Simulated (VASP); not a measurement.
# AlP (P6_3mc) in VASP: notebook

The runs below take AlP through single point, with LDA.

Everything below comes from runs of VASP 6.6.1. Logs are shortened: lines on timing, memory, paths and dates and some standing lists are left out, and cuts for length are marked.

### 1 The cell of the first run

It takes space group P6_3mc (No. 186, hexagonal). Conventional cell: a = 3.979 Å, b = 3.979 Å, c = 6.246 Å, α = 90.00°, β = 90.00°, γ = 120.00°. Around Al (site symmetry 3m) lie 4 P at 2.34 to 2.43 Å. P (site symmetry 3m) has 4 Al at 2.34 to 2.43 Å as nearest neighbours.

Measurements of this composition are mostly on another form, of space group No. 216.

### 2 Single point, LDA (strain +0.030 along x and y, -0.015 along z, atoms carried along)

File INCAR:

```
SYSTEM = AlP
PREC     = Accurate       ! precision mode
ENCUT    = 520            ! plane-wave cutoff, eV
EDIFF    = 1E-6           ! SCF threshold, eV
ISMEAR   = 0              ! smearing method
SIGMA    = 0.05           ! smearing width, eV
LREAL    = .FALSE.        ! projectors in reciprocal space
LASPH    = .TRUE.         ! aspherical terms in the spheres
NELM     = 80             ! most SCF steps
ALGO     = Normal         ! electronic algorithm
ISIF     = 2              ! what is computed and relaxed
LWAVE    = .FALSE.        ! write WAVECAR
LCHARG   = .TRUE.         ! write CHGCAR
GGA      = CA             ! functional
LELF     = .TRUE.         ! ELF
LVHAR    = .TRUE.       
NBANDS   = 16             ! bands
```

File KPOINTS:

```
Automatic mesh
0
G
  9 9 4
  0 0 0
```

File POSCAR:

```
AlP
1.0
    3.9793872726      0.0000000000      0.0000000000
   -1.9896936363      3.4462504695      0.0000000000
    0.0000000000      0.0000000000      6.2463215028
Al P
2 2
Direct
    0.3333333333      0.6666666667      0.0000690000
    0.6666666667      0.3333333333      0.5000690000
    0.3333333333      0.6666666667      0.3749310000
    0.6666666667      0.3333333333      0.8749310000
```

Potentials or basis: VASP PAW LDA potentials, release 64 (Al, P).

Command:

```bash
cat potpaw_LDA.64/Al/POTCAR potpaw_LDA.64/P/POTCAR > POTCAR
mpirun -np 1 vasp_std > vasp.out
```

OUTCAR:

```text
SYSTEM = AlP
   PREC = Accurate
   ENCUT = 520
   EDIFF = 1E-6
   ISMEAR = 0
   LREAL = .FALSE.
   LASPH = .TRUE.
   NELM = 80
   ISIF = 2
   GGA = CA

 ion  position               nearest neighbor table
   1  0.333  0.667  0.000-   3 2.34   4 2.43   4 2.43   4 2.43
   2  0.667  0.333  0.500-   4 2.34   3 2.43   3 2.43   3 2.43
   3  0.333  0.667  0.375-   1 2.34   2 2.43   2 2.43   2 2.43
   4  0.667  0.333  0.875-   2 2.34   1 2.43   1 2.43   1 2.43

  LATTYP: Found a hexagonal cell.
 ALAT       =     3.9793872726
 C/A-ratio  =     1.5696691664

  Lattice vectors:

 A1 = (   3.9793872726,   0.0000000000,   0.0000000000)
 A2 = (  -1.9896936363,   3.4462504695,   0.0000000000)
 A3 = (   0.0000000000,   0.0000000000,   6.2463215028)

Analysis of symmetry for initial positions (statically):
=====================================================================
 Subroutine PRICEL returns:
 Original cell was already a primitive cell.

 Routine SETGRP: Setting up the symmetry group for a
 hexagonal supercell.

 Subroutine GETGRP returns: Found 12 space group operations
 (whereof  6 operations were pure point group operations)
 out of a pool of 24 trial point group operations.

The static configuration has the point symmetry C_3v.
 The point group associated with its full space group is C_6v.

Analysis of symmetry for dynamics (positions and initial velocities):
=====================================================================
 Subroutine PRICEL returns:
 Original cell was already a primitive cell.

 Routine SETGRP: Setting up the symmetry group for a
 hexagonal supercell.

 Subroutine GETGRP returns: Found 12 space group operations
 (whereof  6 operations were pure point group operations)
 out of a pool of 24 trial point group operations.

The dynamic configuration has the point symmetry C_3v.
 The point group associated with its full space group is C_6v.

 Subroutine INISYM returns: Found 12 space group operations
 (whereof  6 operations are pure point group operations),
 and found     1 'primitive' translations

----------------------------------------------------------------------------------------

                                     Primitive cell

  volume of cell :      85.6618

  direct lattice vectors                    reciprocal lattice vectors
     3.979387273  0.000000000  0.000000000     0.251294969  0.145085218  0.000000000
    -1.989693636  3.446250469  0.000000000     0.000000000  0.290170436  0.000000000
     0.000000000  0.000000000  6.246321503     0.000000000  0.000000000  0.160094225

  length of vectors
     3.979387273  3.979387273  6.246321503     0.290170436  0.290170436  0.160094225

  position of ions in fractional coordinates (direct lattice)
     0.333333333  0.666666667  0.000069000
     0.666666667  0.333333333  0.500069000
     0.333333333  0.666666667  0.374931000
     0.666666667  0.333333333  0.874931000

  ion indices of the primitive-cell ions
   primitive index   ion index
                 1           1
                 2           2
                 3           3
                 4           4

----------------------------------------------------------------------------------------

 KPOINTS: Automatic mesh

Automatic generation of k-mesh.
 Grid dimensions read from file:
 generate k-points for:    9    9    4

 Generating k-lattice:

  Cartesian coordinates                     Fractional coordinates (reciprocal lattice)
     0.027921663  0.016120580  0.000000000     0.111111111  0.000000000  0.000000000
     0.000000000  0.032241160  0.000000000     0.000000000  0.111111111  0.000000000
     0.000000000  0.000000000  0.040023556     0.000000000  0.000000000  0.250000000

  Length of vectors
     0.032241160  0.032241160  0.040023556

  Shift w.r.t. Gamma in fractional coordinates (k-lattice)
     0.000000000  0.000000000  0.000000000

 Subroutine IBZKPT returns following result:
 ===========================================

 Found     36 irreducible k-points:

 Following reciprocal coordinates:
            Coordinates               Weight
  0.000000  0.000000  0.000000      1.000000
  0.111111 -0.000000  0.000000      6.000000
  0.222222  0.000000  0.000000      6.000000
  0.333333  0.000000  0.000000      6.000000
  0.444444  0.000000  0.000000      6.000000
  0.111111  0.111111  0.000000      6.000000
[... 16 lines left out ...]
  0.333333  0.222222  0.250000     24.000000
  0.333333  0.333333  0.250000      4.000000
 [... further k-points ...]
   k-points           NKPTS =     36   k-points in BZ     NKDIM =     36   number of bands    NBANDS=     16
   number of dos      NEDOS =    301   number of ions     NIONS =      4
   total plane-waves  NPLWV =  43200
   dimension x,y,z NGX =    30 NGY =   30 NGZ =   48
   dimension x,y,z NGXF=    60 NGYF=   60 NGZF=   96
   ions per type =               2   2
   NGX,Y,Z   is equivalent  to a cutoff of  12.53, 12.53, 12.78 a.u.
   NGXF,Y,Z  is equivalent  to a cutoff of  25.07, 25.07, 25.55 a.u.
 SYSTEM =  AlP
   PREC   = accura    normal or accurate (medium, high low for compatibility)
   ISTART =      0    job   : 0-new  1-cont  2-samecut
   ICHARG =      2    charge: 1-file 2-atom 10-const
   ISPIN  =      1    spin polarized calculation?
   LNONCOLLINEAR =      F non collinear calculations
   LSORBIT =      F    spin-orbit coupling
   LASPH  =      T    aspherical Exc in radial PAW
   ENCUT  =  520.0 eV  38.22 Ry    6.18 a.u.   7.40  7.40 11.61*2*pi/ulx,y,z
   NELM   =     80;   NELMIN=  2; NELMDL= -5     # of ELM steps
   EDIFF  = 0.1E-05   stopping-criterion for ELM
   LREAL  =      F    real-space projection
   EDIFFG = 0.1E-04   stopping-criterion for IOM
   NSW    =      0    number of steps for IOM
   IBRION =     -1    ionic relax: 0-MD 1-quasi-New 2-CG
   NFREE  =      0    steps in history (QN), initial steepest desc. (CG)
   ISIF   =      2    stress and relaxation
   ISYM   =      2    0-nonsym 1-usesym 2-fastsym
   POTIM  = 0.5000    time-step for ionic-motion
   TEBEG  =    0.0;   TEEND  =   0.0 temperature during run
   PSTRESS=    0.0 pullay stress
   NELECT =      16.0000    total number of electrons
   NUPDOWN=      -1.0000    fix difference up-down
   EMIN   =  10.00;   EMAX   =-10.00  energy-range for DOS
   EFERMI =   0.00;   METHOD = LEGACY
   ISMEAR =     0;   SIGMA  =   0.05  broadening in eV -4-tet -1-fermi 0-gaus
   EFERMI_NEDOS =   21; number of points for ismear=-14 and -15
   IALGO  =     38    algorithm
   IMIX   =      4    mixing-type and parameters
     AMIX     =   0.40;   BMIX     =  1.00
     AMIX_MAG =   1.60;   BMIX_MAG =  1.00
  volume/ion in A,a.u.               =      21.42       144.52
  Fermi-wavevector in a.u.,A,eV,Ry     =   0.935806  1.768416 11.915062  0.875732
  Thomas-Fermi vector in A             =   2.062751
   LORBIT       =      0    0 simple, 1 ext, 2 COOP (PROOUT), +10 PAW based schemes
   GGA     = CA    functional components
   LHFCALC =     F    Hartree Fock is set to
   AEXX    =    0.0000 exact exchange contribution
   IVDW    =     0    specifies the selected vdW correction
   LEPSILON=     F    determine dielectric tensor
   LRPA    =     F    only Hartree local field effects (RPA)
 non-spin polarized calculation
 Gauss-broadening in eV      SIGMA  =   0.05
  energy-cutoff  :      520.00
  volume of cell :       85.66
 maximum number of plane-waves:      2376
 NGX is ok and might be reduce to    30
   NGX = 15   NGY = 15   NGZ = 23

 number of electron      16.0000002 magnetization

 Free energy of the ion-electron system (eV)
  ---------------------------------------------------
  ext. energy  EPLUGINS =         0.00000000
  ---------------------------------------------------
  free energy    TOTEN  =       -22.66446431 eV

  energy without entropy =      -22.66446431  energy(sigma->0) =      -22.66446431

 E-fermi :   4.3191     XC(G=0):  -9.2486

 val. band max:        4.0568860782   @ k =   0.0000   0.0000   0.0000
 cond. band min:       5.7853167668   @ k =   0.4444   0.0000   0.0000
 fundamental gap:      1.7284306886
 Fermi energy:         4.3191213414

 k-point     1 :       0.0000    0.0000    0.0000
  band No.  band energies     occupation
      1      -7.2475      2.00000
      2      -5.4860      2.00000
      3      -1.3770      2.00000
      4       3.0089      2.00000
      5       3.0089      2.00000
      6       4.0550      2.00000
[... 8 lines left out ...]
     15       9.7214      0.00000
     16      10.9908      0.00000

 k-point     2 :       0.1111   -0.0000    0.0000
  band No.  band energies     occupation
      1      -7.1372      2.00000
      2      -5.4117      2.00000
      3      -1.2840      2.00000
      4       2.2239      2.00000
      5       2.8109      2.00000
      6       3.2974      2.00000
[... 8 lines left out ...]
     15      10.1303      0.00000
     16      10.3316      0.00000

 k-point     3 :       0.2222    0.0000    0.0000
  band No.  band energies     occupation
      1      -6.8195      2.00000
      2      -5.2226      2.00000
      3      -1.0511      2.00000
      4       1.0091      2.00000
      5       2.0041      2.00000
      6       2.4151      2.00000
[... 8 lines left out ...]
     15      10.6563      0.00000
     16      10.8235      0.00000

 k-point     4 :       0.3333    0.0000    0.0000
  band No.  band energies     occupation
      1      -6.3458      2.00000
      2      -5.0396      2.00000
      3      -0.9402      2.00000
      4       0.3204      2.00000
      5       0.8256      2.00000
      6       2.0652      2.00000
[... 8 lines left out ...]
     15      11.4326      0.00000
     16      11.9705      0.00000
[... 324 lines left out ...]
 k-point    22 :       0.2222    0.2222    0.2500
  band No.  band energies     occupation
      1      -5.9472      2.00000
      2      -5.1763      2.00000
      3      -0.9224      2.00000
      4      -0.0502      2.00000
      5       1.1899      2.00000
      6       1.3788      2.00000
[... 8 lines left out ...]
     15      10.4698      0.00000
     16      12.0395      0.00000

 k-point    23 :       0.3333    0.2222    0.2500
  band No.  band energies     occupation
      1      -5.5384      2.00000
      2      -5.1270      2.00000
      3      -1.0502      2.00000
      4      -0.5756      2.00000
      5       0.6722      2.00000
      6       1.7765      2.00000
[... 8 lines left out ...]
     15      11.7280      0.00000
     16      12.0682      0.00000

 k-point    24 :       0.3333    0.3333    0.2500
  band No.  band energies     occupation
      1      -5.2506      2.00000
      2      -5.2506      2.00000
      3      -0.8162      2.00000
      4      -0.8162      2.00000
      5       0.2947      2.00000
      6       1.5202      2.00000
[... 8 lines left out ...]
     15      11.7898      0.00000
     16      12.2114      0.00000

 [... further k-points ...]

------------------------ aborting loop because EDIFF is reached ----------------------------------------

  FORCE on cell =-STRESS in cart. coord.  units (eV):
  Direction    XX          YY          ZZ          XY          YZ          ZX
  --------------------------------------------------------------------------------------
  -------------------------------------------------------------------------------------
  Total       -3.9209563     -3.9209563      0.0186740      0.0000000      0.0000000      0.0000000
  in kB      -73.3356606    -73.3356606      0.3492687      0.0000000      0.0000000      0.0000000
  external PRESSURE =     -48.7740175 kB  Pullay stress =       0.0000000 kB

 VOLUME and BASIS-vectors are now :
 -----------------------------------------------------------------------------
  energy-cutoff  :      520.00
  volume of cell :       85.66
      direct lattice vectors                 reciprocal lattice vectors
     3.979387273  0.000000000  0.000000000     0.251294969  0.145085218  0.000000000
    -1.989693636  3.446250469  0.000000000     0.000000000  0.290170436  0.000000000
     0.000000000  0.000000000  6.246321503     0.000000000  0.000000000  0.160094225

 POSITION                                       TOTAL-FORCE (eV/Angst)
 -----------------------------------------------------------------------------------
     -0.00000      2.29750      0.00043        -0.000000      0.000000     -0.383788
      1.98969      1.14875      3.12359         0.000000      0.000000     -0.383788
     -0.00000      2.29750      2.34194         0.000000     -0.000000      0.383788
      1.98969      1.14875      5.46510        -0.000000      0.000000      0.383788
 -----------------------------------------------------------------------------------
    total drift:                               -0.000000     -0.000000     -0.000147

  FREE ENERGIE OF THE ION-ELECTRON SYSTEM (eV)
  ---------------------------------------------------
  free  energy   TOTEN  =       -22.6644643129 eV

  energy  without entropy=      -22.6644643129  energy(sigma->0) =      -22.66446431
```

Wall time 48 s (1 thread of AMD EPYC 7R43 (Zen 3), shared host); peak memory 0.15 GiB.

What came out:

```yaml
Free_energy: -22.6645 eV
Pressure: -4.9 GPa
Largest_force: 0.384 eV/Å
Band_gap_on_the_k_mesh: 1.73 eV, indirect (least direct gap 1.76 eV)
```

Forces in eV/Å, atoms in the order of the input:
```
Al   0.000  0.000 -0.384
Al   0.000  0.000 -0.384
P    0.000  0.000  0.384
P    0.000  0.000  0.384
```

Caveat: an odd mesh through Γ misses points on the zone boundary, where band edges often lie.

### 3 Single point, LDA (strain -0.015 along x and y, +0.030 along z, atoms carried along)

File INCAR:

```
PREC = Accurate
ENCUT = 520
EDIFF = 1E-6
ISMEAR = 0
SIGMA = 0.05
LREAL = False
LASPH = True
NELM = 80
ALGO = Normal
ISIF = 2
LWAVE = False
LCHARG = False
GGA = CA
NBANDS = 16
```

File KPOINTS:

```
regular mesh
0
Gamma
  9 9 4
```

File POSCAR:

```
AlP
1.0
    3.8055305471      0.0000000000      0.0000000000
   -1.9027652736      3.2956861286      0.0000000000
    0.0000000000      0.0000000000      6.5316864445
Al P
2 2
Direct
    0.3333333333      0.6666666667      0.0000690000
    0.6666666667      0.3333333333      0.5000690000
    0.3333333333      0.6666666667      0.3749310000
    0.6666666667      0.3333333333      0.8749310000
```

Potentials or basis: VASP PAW LDA potentials, release 64 (Al, P).

Command:

```bash
cat potpaw_LDA.64/Al/POTCAR potpaw_LDA.64/P/POTCAR > POTCAR
mpirun -np 1 vasp_std > vasp.out
```

It took 54 s on 1 thread of AMD EPYC 7R43 (Zen 3), shared host; peak memory 0.15 GiB.

Results (log left out):

| Property | Result |
| --- | --- |
| Free energy | -22.7471 eV |
| Pressure | -1.5 GPa |
| Largest force | 0.338 eV/Å |
| Band gap on the k mesh | 1.97 eV, indirect (least direct gap 2.63 eV) |

Forces in eV/Å, atoms in the order of the input:
```
Al   0.000  0.000  0.338
Al   0.000  0.000  0.338
P    0.000  0.000 -0.338
P    0.000  0.000 -0.338
```

Stress tensor (GPa, compression positive):
```
 0.92  0.00  0.00
 0.00  0.92  0.00
 0.00  0.00 -6.47
```

Levels at points of the mesh, in eV from the valence-band top:
```tsv
k point	band 4	band 5	band 6	band 7	band 8	band 9	band 10	band 11	band 12	band 13
(0.00, 0.00, 0.00)	-0.79	-0.79	-0.29	0.00	0.00	2.63	2.72	4.31	4.31	4.43
(0.00, 0.00, 0.50)	-3.51	-0.43	-0.43	-0.43	-0.43	3.34	3.34	4.79	4.79	4.79
```

Caveat: an odd mesh through Γ misses points on the zone boundary, where band edges often lie.
